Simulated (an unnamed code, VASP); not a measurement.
# BC63 (substitutional B in diamond): VASP beside the unnamed code, part 2 of 3

One calculation is typed for both programs; each brings its own data sets. How far apart do they land? Of the first pair: The structure shown is the start of the unnamed-code relaxation below; VASP solves that cell, so the two are compared at the walk's first step.

VASP 6.6.1 and the unnamed code.

So far: Set-up; the unnamed code: relaxation, PBE.

## Step 3: VASP: single point, PBE, start cell, pair 1

Level of this step: PBE; plane waves and PAW (C, B) (VASP).

The same cell, functional, mesh and smearing now go to VASP, with its own data sets.

Lines of VASP's logs that name or quote its potential files are left out.

The input, INCAR:

```
SYSTEM = BC63
PREC = Accurate
ENCUT = 520
EDIFF = 1E-06
NELM = 120
ISMEAR = -1
SIGMA = 0.01
LREAL = Auto
ALGO = Normal
GGA = PE
NELECT = 256
NBANDS = 176
LORBIT = 11
LWAVE = .FALSE.
LCHARG = .FALSE.
ISIF = 2
LASPH = .TRUE.
GGA_COMPAT = .FALSE.
EFERMI = MIDGAP
NCORE = 2
```

The input, POSCAR:

```
BC63
1.0
    7.1774074939      0.0000000000      0.0000000000
    0.0000000000      7.1774074939      0.0000000000
    0.0000000000      0.0000000000      7.1774074939
C B
63 1
Direct
    0.9972301977      0.9941333970      0.2474620539
    0.9932397596      0.2486350401      0.0009822488
    0.2508592415      0.9954928015      0.9947582745
    0.2527223098      0.2462836340      0.2447744539
    0.1255117535      0.1319466675      0.3751022918
    0.1263676335      0.3811398478      0.1279935688
    0.3787743698      0.1299793833      0.1219195093
    0.0046888797      0.0036846173      0.7536009352
    0.9935600703      0.2523218866      0.5012904733
    0.2453983561      0.9957029053      0.4970184573
    0.2567796243      0.2510523475      0.7512074526
    0.1264965102      0.1228573131      0.8685425769
    0.1221244580      0.3812234435      0.6237631072
    0.3713418811      0.1232216508      0.6306555680
    0.3771244704      0.3726557259      0.8687935031
    0.9954646577      0.4948661481      0.2512660737
    0.9980279788      0.7512105178      0.9934292431
    0.2534702121      0.5059193035      0.9987965014
    0.2463013284      0.7535293216      0.2452679469
    0.1302503725      0.6242618945      0.3795186496
    0.1270270638      0.8683420866      0.1253034610
    0.3749628264      0.6319593814      0.1246918195
    0.3742758095      0.8747110994      0.3680774712
    0.9958472471      0.5045877642      0.7531993975
    0.9953314619      0.7461390487      0.5034391600
    0.2442498913      0.5038021045      0.4989946583
    0.2552907859      0.7485743292      0.7456983604
    0.1263796156      0.6263828553      0.8816868772
    0.1270715089      0.8748711851      0.6316499382
    0.3741480475      0.6211186983      0.6192782009
    0.3797245736      0.8798161461      0.8767359252
    0.4973871141      0.0032033851      0.2556071954
    0.4976675775      0.2479763064      0.0062444553
    0.7541653452      0.9998634604      0.9944177616
    0.7519755573      0.2433212830      0.2498570691
    0.6199016851      0.1237024651      0.3795665778
    0.6303695316      0.3723029523      0.1214753378
    0.8789343513      0.1194877121      0.1233675252
    0.8817003919      0.3763454983      0.3763506534
    0.5043275031      0.9963741783      0.7540810529
    0.4987455433      0.2556782517      0.4961641098
    0.7520368607      0.9988722948      0.4934342941
    0.7486885766      0.2492101781      0.7432040057
    0.6221655944      0.1189552078      0.8769889414
    0.6204605220      0.3730801132      0.6299231309
    0.8775225602      0.1187835581      0.6231234612
    0.8817051290      0.3733157135      0.8741439030
    0.5016230447      0.5028794872      0.2438678592
    0.5011292731      0.7500855991      0.9931263482
    0.7467130722      0.5019944880      0.9941907994
    0.7529250645      0.7468652162      0.2554905795
    0.6183833095      0.6254052043      0.3771411895
    0.6206642167      0.8727829659      0.1299814732
    0.8686643479      0.6278753162      0.1246523903
    0.8759559779      0.8801690590      0.3795711756
    0.4988355479      0.4970106550      0.7561836227
    0.5020626184      0.7494090317      0.4933722940
    0.7512981539      0.5027370960      0.4937267395
    0.7557723321      0.7506351011      0.7461521454
    0.6306940220      0.6220746145      0.8777475719
    0.6254412897      0.8731087103      0.6316902034
    0.8714478041      0.6192136929      0.6234409853
    0.8814987870      0.8724914958      0.8750442281
    0.3721569386      0.3751289031      0.3686416025
```

The input, KPOINTS:

```
Automatic mesh
0
Gamma
1 1 1
0 0 0
```

Potentials, in the order of the species: C and B (PBE family, release 64).

Run with:

```console
> mpirun -np 8 vasp_gam
```

Numbers of over 12 decimals in the logs are rounded to 6 here.

The program printed:

```text
[banner, memory and clock lines left out]
running    8 mpi-ranks, on    1 nodes
[...]
LDA part: xc-table for (Slater+PW92), standard interpolation
 POSCAR, INCAR and KPOINTS ok, starting setup
[...]
entering main loop
       N       E                     dE             d eps       ncg     rms          rms(c)
DAV:   1     0.181362372990E+04    0.18136E+04   -0.15690E+05   352   0.152E+03
DAV:   2    -0.407627953842E+03   -0.22213E+04   -0.20479E+04   464   0.344E+02
DAV:   3    -0.578496075656E+03   -0.17087E+03   -0.16820E+03   432   0.908E+01
DAV:   4    -0.582518688471E+03   -0.40226E+01   -0.39919E+01   432   0.151E+01
DAV:   5    -0.582622190005E+03   -0.10350E+00   -0.10319E+00   440   0.219E+00BRMIX: very serious problems
 the old and the new charge density differ
 old charge density:   255.00000 new  256.00000
    0.319E+01
DAV:   6    -0.564891860570E+03    0.17730E+02   -0.13294E+01   400   0.919E+00    0.189E+01
DAV:   7    -0.559501498594E+03    0.53904E+01   -0.17479E+01   424   0.968E+00    0.476E+00
DAV:   8    -0.559515962645E+03   -0.14464E-01   -0.11574E+00   424   0.298E+00    0.136E+00
DAV:   9    -0.559520017114E+03   -0.40545E-02   -0.10005E-01   432   0.894E-01    0.523E-01
[...]
DAV:  13    -0.559520962088E+03   -0.13021E-04   -0.46154E-05   440   0.184E-02    0.114E-02
DAV:  14    -0.559520969627E+03   -0.75386E-05   -0.12366E-05   400   0.954E-03    0.276E-03
DAV:  15    -0.559520969645E+03   -0.18517E-07   -0.87808E-07   248   0.282E-03
   1 F= -.55952097E+03 E0= -.55952097E+03  d E =0.000000E+00
```

OUTCAR, selected parts (step 3):

```text
  Total       16.3421555     16.4869698     16.1040931     -0.7935321     -1.2115353      0.7215532
  in kB       70.8136713     71.4411788     69.7821012     -3.4385258     -5.2498131      3.1266272
  external PRESSURE =      70.6789838 kB  Pullay stress =       0.0000000 kB

 POSITION                                       TOTAL-FORCE (eV/Angst)
 -----------------------------------------------------------------------------------
      7.15753      7.13530      1.77614         1.579674      1.424881      0.773648
      7.12889      1.78456      0.00705         3.155252      0.535015     -0.434980
      1.80052      7.14506      7.13979         0.361165      1.280011      1.239129
      1.81389      1.76768      1.75685        -1.991017      0.840818     -0.064691
      0.90085      0.94704      2.69226        -0.490256     -2.293353     -0.924625
      0.90699      2.73560      0.91866        -0.377623     -2.262572     -1.323735
      2.71862      0.93291      0.87507        -2.243640     -2.293280      1.250854
      0.03365      0.02645      5.40890        -0.620672     -1.629047     -1.678587
      7.13119      1.81102      3.59797         2.698649     -0.296479      0.113432
      1.76132      7.14657      3.56730         0.831181      1.333208      1.250549
      1.84301      1.80191      5.39172        -2.642334     -0.256800     -1.023749
      0.90792      0.88180      6.23388         0.281140      1.488115      2.588066
      0.87654      2.73620      4.47700         0.304080     -0.738960      0.848253
      2.66527      0.88441      4.52647         1.859214     -0.082673     -2.316005
[...]
-----------------------------------------------------------------------------------
    total drift:                               -0.064346      0.023223      0.025930

  FREE ENERGIE OF THE ION-ELECTRON SYSTEM (eV)
  ---------------------------------------------------
  free  energy   TOTEN  =      -559.5209696454 eV

  energy  without entropy=     -559.5209696454  energy(sigma->0) =     -559.52096965

[... 2 further parts left out ...]
```

The run ends at a pressure of 7.07 GPa, with forces up to 3.6 eV/Å.

## Step 4: Side by side

Known differences besides the potentials themselves: the cutoff is 420 eV in the unnamed code and 520 eV in VASP (PREC = Accurate, projectors in real space). Total energies have different zeros and are not compared.

Forces on 10 of the 64 atoms, those with the largest forces and the largest differences (eV/Å; atoms numbered as in POSCAR):

```
atom         unnamed x, y, z            VASP x, y, z
  C7   -2.235, -2.273, 1.248   -2.244, -2.293, 1.251
 C11  -2.618, -0.267, -1.020  -2.642, -0.257, -1.024
 C14   1.849, -0.063, -2.301   1.859, -0.083, -2.316
 C15    -0.387, 0.794, 3.240    -0.386, 0.799, 3.258
 C17    1.116, -0.926, 2.983    1.114, -0.933, 3.001
 C20   -2.935, 1.211, -1.405   -2.947, 1.219, -1.425
 C26    0.967, -0.834, 0.604    0.989, -0.850, 0.606
 C39  -3.218, -1.080, -0.604  -3.238, -1.084, -0.604
 C41    0.397, -2.356, 2.654    0.387, -2.361, 2.651
 C52   2.833, -0.525, -1.886   2.844, -0.540, -1.890
```

The forces differ by 9.8 meV/Å r.m.s., which is 0.7 % of the r.m.s. force of 1.465 eV/Å (both taken over all components). The cell carries a charge of -1 e against a uniform background, so its pressure also hangs on how the neutralising background is counted, and in a defect's cell a gap may be the spacing between its levels.

## Step 5: unnamed code: relaxation, PBE

The two programs are compared at the cell with which this relaxation starts, whose forces are those of its first step.

The structure compared here is the start of the unnamed-code relaxation; VASP solves that cell, so the two are compared at the walk's first step.

The input, input.yaml:

```yaml
crystal:
  lattice:
    - [7.17740749, 0.0, 0.0]
    - [0.0, 7.17740749, 0.0]
    - [0.0, 0.0, 7.17740749]
  atoms:
    - { symbol: C, position: [-0.00276975, -0.005866596, 0.2474621] }
    - { symbol: C, position: [-0.006760294, 0.248635107, 0.000982284] }
    - { symbol: C, position: [0.250859233, -0.004507216, -0.005241767] }
    - { symbol: C, position: [0.252722356, 0.246283584, 0.244774445] }
    - { symbol: C, position: [0.125511803, 0.131946724, 0.375102324] }
    - { symbol: C, position: [0.126367679, 0.381139797, 0.127993615] }
    - { symbol: C, position: [0.378774363, 0.129979382, 0.121919526] }
    - { symbol: B, position: [0.372156981, 0.375128857, 0.368641539], spin: 0.25 }
    - { symbol: C, position: [0.0046889, 0.003684629, 0.753600986] }
    - { symbol: C, position: [-0.006439961, 0.252321823, 0.501290514] }
    - { symbol: C, position: [0.245398358, -0.004297039, 0.497018432] }
    - { symbol: C, position: [0.256779685, 0.251052304, 0.751207437] }
    - { symbol: C, position: [0.126496494, 0.122857311, 0.868542541] }
    - { symbol: C, position: [0.122124449, 0.381223387, 0.623763048] }
    - { symbol: C, position: [0.371341942, 0.123221655, 0.630655572] }
    - { symbol: C, position: [0.377124431, 0.372655732, 0.868793504] }
    - { symbol: C, position: [-0.004535391, 0.494866121, 0.251266061] }
    - { symbol: C, position: [-0.001972084, 0.751210495, -0.006570767] }
    - { symbol: C, position: [0.253470239, 0.505919337, -0.001203438] }
    - { symbol: C, position: [0.246301309, 0.75352937, 0.245267915] }
    - { symbol: C, position: [0.130250348, 0.624261847, 0.379518668] }
    - { symbol: C, position: [0.127027077, 0.868342055, 0.125303496] }
    - { symbol: C, position: [0.374962807, 0.631959383, 0.124691785] }
    - { symbol: C, position: [0.374275758, 0.874711055, 0.368077474] }
    - { symbol: C, position: [-0.004152763, 0.504587749, 0.753199453] }
    - { symbol: C, position: [-0.004668483, 0.746139102, 0.503439204] }
    - { symbol: C, position: [0.244249958, 0.503802052, 0.498994613], spin: 0.25 }
    - { symbol: C, position: [0.255290765, 0.74857432, 0.745698299] }
    - { symbol: C, position: [0.126379597, 0.626382871, 0.881686835] }
    - { symbol: C, position: [0.127071459, 0.874871139, 0.63164995] }
    - { symbol: C, position: [0.37414806, 0.621118678, 0.619278206] }
    - { symbol: C, position: [0.379724507, 0.879816125, 0.876735903] }
    - { symbol: C, position: [0.497387165, 0.003203388, 0.255607208] }
    - { symbol: C, position: [0.497667622, 0.247976312, 0.006244524] }
    - { symbol: C, position: [0.754165276, -0.000136548, -0.005582224] }
    - { symbol: C, position: [0.751975577, 0.243321222, 0.249857135] }
    - { symbol: C, position: [0.619901703, 0.123702506, 0.379566538] }
    - { symbol: C, position: [0.630369566, 0.372303022, 0.121475307] }
    - { symbol: C, position: [0.878934412, 0.119487771, 0.12336748] }
    - { symbol: C, position: [0.881700372, 0.376345472, 0.376350595] }
    - { symbol: C, position: [0.504327518, -0.003625841, 0.754081084] }
    - { symbol: C, position: [0.498745574, 0.255678185, 0.496164114], spin: 0.25 }
    - { symbol: C, position: [0.752036924, -0.001127654, 0.493434276] }
    - { symbol: C, position: [0.74868852, 0.249210144, 0.743204005] }
    - { symbol: C, position: [0.622165632, 0.118955176, 0.876988933] }
    - { symbol: C, position: [0.620460545, 0.373080065, 0.629923067] }
    - { symbol: C, position: [0.877522579, 0.118783513, 0.623123496] }
    - { symbol: C, position: [0.881705183, 0.373315652, 0.874143916] }
    - { symbol: C, position: [0.501623029, 0.502879516, 0.243867826], spin: 0.25 }
    - { symbol: C, position: [0.501129254, 0.750085582, -0.006873635] }
    - { symbol: C, position: [0.746713066, 0.501994456, -0.005809269] }
    - { symbol: C, position: [0.752925134, 0.746865202, 0.255490539] }
    - { symbol: C, position: [0.618383297, 0.625405231, 0.377141125] }
    - { symbol: C, position: [0.620664284, 0.872782974, 0.129981541] }
    - { symbol: C, position: [0.868664284, 0.627875278, 0.124652347] }
    - { symbol: C, position: [0.875956, 0.880169117, 0.379571179] }
    - { symbol: C, position: [0.498835588, 0.497010703, 0.756183659] }
    - { symbol: C, position: [0.502062636, 0.749409077, 0.493372351] }
    - { symbol: C, position: [0.75129809, 0.502737033, 0.493726803] }
    - { symbol: C, position: [0.75577238, 0.750635078, 0.746152184] }
    - { symbol: C, position: [0.630694002, 0.622074547, 0.877747626] }
    - { symbol: C, position: [0.625441288, 0.873108778, 0.631690137] }
    - { symbol: C, position: [0.871447839, 0.619213719, 0.623440995] }
    - { symbol: C, position: [0.881498837, 0.872491504, 0.8750442] }
basis:
  ecutwfc: 420
  xc_grid: 2
hamiltonian:
  xc: pbe
kpoints:
  mp_grid: { grid: [1, 1, 1] }
magnetization:
  spin_polarized: true
  initial_magnetization: 1
  spin_locking: { lock_magnetization: hard }
scf:
  occupations: { method: fermi_dirac, width: 0.01 }
  max_iter: 120
relax:
  f_tol: 0.02
  max_steps: 80
  escape_saddle: false
output:
  forces: true
```

Run with:

```console
> dft run input.yaml --threads 4 --pin off --max-ram 7536MiB --backend cpu --events-out ev --progress --plain --runs-dir out
```

The program printed:

```text
[...]
Crystal: 64 atoms, lattice volume = 369.745 Å³
Basis set: ecut = 420 eV, 7123 PW (Γ), exchange–correlation on 96×96×96 points (8 copies of the dense FFT grid, shifted against one another)
Bands: 192, of which v1, the nominal top of the filled ones, is band 128 counted from 1 (127 counted from 0)
Symmetry: 1 space group operations
[...]
k-points: 1
[...]
Starting moments: Σ|m| = 1 μB on 4 of 64 sites
[...]
- { symbol: C, position: [0.245599, 0.245062, 0.244880] }
    - { symbol: C, position: [0.125606, 0.125138, 0.374006] }
    - { symbol: C, position: [0.125621, 0.374306, 0.124893] }
    - { symbol: C, position: [0.374740, 0.125128, 0.124854] }
    - { symbol: B, position: [0.376964, 0.376528, 0.376256] }
    - { symbol: C, position: [-0.000106105, -0.000628458, 0.748907] }
[...]
- { symbol: C, position: [0.625593, 0.625067, 0.874681] }
    - { symbol: C, position: [0.625632, 0.874874, 0.624914] }
    - { symbol: C, position: [0.875397, 0.625110, 0.624891] }
    - { symbol: C, position: [0.875654, 0.875116, 0.874925] }
```

Wall time 15 s (4 threads of Arm Neoverse V2, shared host); peak memory 0.65 GiB.

## Step 6: VASP: single point, PBE, start cell, pair 2

The same cell, functional, mesh and smearing now go to VASP, with its own data sets.

The input, INCAR:

```
SYSTEM = BC63
PREC = Accurate
ENCUT = 520
EDIFF = 1E-06
NELM = 200
ISMEAR = -1
SIGMA = 0.01
LREAL = Auto
ALGO = Normal
GGA = PE
NBANDS = 176
ISPIN = 2
MAGMOM = 0.02 0.02 0.02 0.05 0.01 0.01 0.01 0.01 0.01 0.01 0.01 0.01 0.01 0.01 0.01 0.01 0.01 0.01 0.01 0.01 0.01 0.01 0.01 0.01 0.01 0.01 0.01 0.01 0.01 0.02 0.01 0.01 0.01 0.01 0.01 0.01 0.01 0.01 0.01 0.01 0.01 0.01 0.01 0.01 0.02 0.01 0.01 0.01 0.01 0.01 0.01 0.02 0.01 0.01 0.01 0.01 0.01 0.01 0.01 0.01 0.01 0.01 0.01 0.02
LORBIT = 11
LWAVE = .FALSE.
LCHARG = .FALSE.
ISIF = 2
NUPDOWN = 1
LASPH = .TRUE.
GGA_COMPAT = .FALSE.
NCORE = 2
```

POSCAR is that of step 3.

KPOINTS is that of step 3.

Run with:

```console
> mpirun -np 8 vasp_gam
```

The program printed:

```text
[... set-up lines as in an earlier step ...]
 entering main loop
       N       E                     dE             d eps       ncg     rms          rms(c)
DAV:   1     0.178272111293E+04    0.17827E+04   -0.15529E+05   712   0.150E+03
DAV:   2    -0.422236427621E+03   -0.22050E+04   -0.20376E+04   936   0.342E+02
DAV:   3    -0.587160434237E+03   -0.16492E+03   -0.16242E+03   872   0.894E+01
DAV:   4    -0.590956083820E+03   -0.37956E+01   -0.37699E+01   864   0.147E+01
[...]
DAV:  14    -0.569473835744E+03   -0.28188E-04   -0.23794E-05   800   0.139E-02    0.105E-02
DAV:  15    -0.569473839815E+03   -0.40713E-05   -0.48460E-06   776   0.640E-03    0.352E-03
DAV:  16    -0.569473840378E+03   -0.56302E-06   -0.48365E-07   448   0.202E-03
   1 F= -.56947384E+03 E0= -.56947384E+03  d E =-.753851E-05  mag=     1.0000
```

From OUTCAR (step 6):

```text
  FREE ENERGIE OF THE ION-ELECTRON SYSTEM (eV)
  ---------------------------------------------------
  free  energy   TOTEN  =      -569.4738403784 eV

  energy  without entropy=     -569.4738328399  energy(sigma->0) =     -569.47383661

 magnetization (x)
# of ion       s       p       d       tot
------------------------------------------
    1        0.001   0.019   0.000   0.019
    2        0.001   0.017   0.000   0.018
    3        0.001   0.014   0.000   0.015
    4        0.002   0.041   0.000   0.043
    5        0.000   0.016   0.000   0.017
    6        0.000   0.012   0.000   0.012
    7       -0.000   0.009   0.000   0.008
    8        0.000   0.008   0.000   0.008
    9        0.000   0.008   0.000   0.008
   10        0.000   0.010   0.000   0.010
   11        0.000   0.006   0.000   0.006
   12        0.000   0.008   0.000   0.008
   13        0.000   0.012   0.000   0.012
[...]
--------------------------------------------------
tot          0.020   0.765   0.000   0.785

[... 1 part as in an earlier step ...]
```

The run ends at a pressure of 0.81 GPa, with forces up to 3.6 eV/Å.

## Step 7: Side by side

What differs besides the data sets and the points named for the pairs above, as far as they apply: VASP starts from the moments at which the unnamed code ended. Total energies have different zeros and are not compared.

Forces on 10 of the 64 atoms, those with the largest forces and the largest differences (eV/Å; atoms numbered as in POSCAR):

```
atom         unnamed x, y, z            VASP x, y, z
  C7   -1.987, -2.029, 1.672   -1.995, -2.049, 1.674
 C11  -2.622, -0.280, -1.309  -2.647, -0.270, -1.312
 C12     0.339, 1.473, 2.879     0.339, 1.488, 2.891
 C14   1.835, -0.006, -1.819   1.845, -0.026, -1.835
 C15    -0.335, 0.847, 3.505    -0.333, 0.852, 3.522
 C20   -2.777, 1.322, -1.090   -2.789, 1.330, -1.111
 C26    0.763, -0.985, 0.121    0.785, -1.000, 0.123
 C33    1.642, 0.500, -2.958    1.650, 0.516, -2.971
 C39  -3.116, -0.957, -0.301  -3.135, -0.961, -0.301
 C41    0.290, -2.414, 2.026    0.280, -2.420, 2.024
```

The forces differ by 9.8 meV/Å r.m.s., which is 0.7 % of the r.m.s. force of 1.406 eV/Å (both taken over all components). Moments aren't recorded for both runs of this pair, so they may hold unlike magnetic states.

## Step 8: unnamed code: relaxation, PBE

This run makes the geometry at which the two programs are then compared.

The structure compared here is the end of the unnamed-code relaxation.

This is the run of step 5 again, met here at its other cell.

(Part 2 of 3 ends here.)

[Lines on the potential files, build, host, timing and source positions are cut from VASP's logs without a mark.]

[Logs are printed without paths, hosts, clocks, repeated set-up lines and the standing remarks that a program may print on its own settings, such as how far it seeks lower states.]

[Hosts, paths, dates, database ids (printed as entryN), source tags and the programs' standing remarks are cut or masked in the printed files.]

[VASP runs that did not converge can be left out without a line of their own.]
